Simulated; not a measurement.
The calculation used DFT PBE, scalar-relativistic, plane waves, PAW. All cells share a 420 eV cutoff and Γ-centred k meshes spaced at most about 0.3 Å⁻¹ (about 0.25 or finer for metals, 2π included). Collinear spin in cells that started with moments and kept them past the coarse steps, no spin elsewhere.

Temperature and zero-point effects are left out.

Compare these two cells of VS, each relaxed at this level.

A. (no spin)

Space group Pnma (No. 62). a = 5.836 Å, b = 3.208 Å, c = 5.796 Å, α = 90.00°, β = 90.00°, γ = 90.00°
| atom | site | symmetry | x | y | z |
| --- | --- | --- | --- | --- | --- |
| V | 4c | .m. | 0.0115 | 0.2500 | 0.8044 |
| S | 4c | .m. | 0.2180 | 0.2500 | 0.4237 |

B. (site moments under 0.1 μB)

Space group P6_3/mmc (No. 194). a = 3.169 Å, b = 3.169 Å, c = 6.116 Å, α = 90.00°, β = 90.00°, γ = 120.00°
| atom | site | symmetry | x | y | z |
| --- | --- | --- | --- | --- | --- |
| V | 2a | -3m. | 0.0000 | 0.0000 | 0.0000 |
| S | 2c | -6m2 | 0.3333 | 0.6667 | 0.2500 |

Problem. Which is lower in energy, and by how much?

Solution. A is lower, by 16 meV/atom. A has the MnP type, space group Pnma (No. 62), 13.6 Å³/atom and no gap on its mesh; B has space group P6_3/mmc (No. 194), 13.3 Å³/atom and no gap. In A, V has 6 S at 2.33–2.51 Å and 2 V at 2.78 Å; around S lie 6 V at 2.33–2.51 Å. In B, V is surrounded by 6 S at 2.38 Å; S has 6 V at 2.38 Å. Origin: A is a cell as deposited in COD, relaxed; B is a cell as deposited in COD, relaxed.

No Hubbard U is applied to the 3d shell of V. Trial moments died out on the coarse mesh in Pnma; another magnetic start might hold.

The MnP-type cell is favoured by only 16 meV/atom, as expected for two structures related by a modest distortion. It agrees with the known behaviour of near-stoichiometric VS, which adopts the MnP type at low temperature and the NiAs type on heating. Both cells keep vanadium in sulfur octahedra, but the distortion spreads the single V–S distance of 2.38 Å over 2.33–2.51 Å. In return, vanadium atoms within the metal layers shift into zigzag chains with contacts of 2.78 Å, against an in-plane repeat of 3.169 Å in the hexagonal cell. With formally divalent vanadium, the partly filled t2g-derived states can gain from this direct overlap, so metal–metal bonding probably outweighs the cost of the less regular octahedra. Denser packing is not the cause, since the favoured cell has the larger volume; this suggests that compression would work against the distortion. The comparison ranks two structures of one composition and doesn't test stability against vanadium-deficient sulfides.

Wall times, where recorded: PBE single point (8 atoms), 28 s; PBE cell relaxation (2 runs, 4 to 8 atoms), 2.5 to 3.2 min each. They ran on one thread of Intel Xeon 6975P-C (Granite Rapids). Launch command: `dft run input.yaml --threads 1 --pin off --max-ram 2560MiB --backend cpu --events-out ev --progress --plain --runs-dir out`. This isn't a like-for-like benchmark. The hosts were shared, so the times are rough. The program was a development build.
